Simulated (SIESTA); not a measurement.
# SiO2 in SIESTA: the effect of basis

Crystal: SiO2.

```
Si O
1.0
     4.91656    0.00000    0.00000
    -2.45828    4.25786    0.00000
     0.00000    0.00000    5.43163
Si O
3 6
Direct
  0.46880 0.00000 0.66667
  0.53120 0.53120 0.00000
  0.00000 0.46880 0.33333
  0.73144 0.14454 0.45218
  0.85546 0.58690 0.11885
  0.41310 0.26856 0.78551
  0.26856 0.41310 0.21449
  0.58690 0.85546 0.88115
  0.14454 0.73144 0.54782
```

The cell comes from a database or a generator and needn't be the stable form of this composition.

Alike in all runs:

- Program: SIESTA 5.4.2
- Task: single point
- Functional: PBE
- Potentials or basis: PseudoDojo 0.4 standard (PBE files)
- Grid cutoff: 800 Ry
- Energy shift: 0.003 Ry
- k mesh: 6 × 6 × 5
- Occupations: fermi-dirac, width 0.05 eV
- Spin: no spin polarisation

```csv
basis,gap on the mesh (eV),pressure (GPa),largest force (eV/Å)
SZ,5.59,31.0,1.43
SZP,6.94,15.6,1.12
DZ,?,?,?
DZP,6.03,7.7,0.66
DZDP,6.02,7.1,0.51
TZP,6.07,7.1,0.57
TZDP,6.06,7.5,0.48
```

**Question.** What does the run with basis DZ give?

**Answer.** gap on the mesh 5.53 eV; pressure 23.1 GPa; largest force 1.15 eV/Å.

Caveats: an odd mesh through Γ misses points on the zone boundary, where band edges often lie; the basis of atomic orbitals isn't converged, which shifts pressures, moduli and gaps; forces of over 1 eV/Å show positions far from the minimum, so gaps and moduli don't describe the material at rest (some runs); the basis has no polarisation orbitals (some runs); the pressure on the cell as given is tens of GPa (some runs).

Timing: 7 timed runs behind this (PBE single point; inputs of 9 atoms) needed 37 s to 4.9 min of wall time each (median 2.2 min), on one thread of Intel Xeon Platinum 8375C (Ice Lake). Launch command of the longest: `siesta < SiO2.fdf > SiO2.out 2>&1`. The hosts were shared with other jobs.
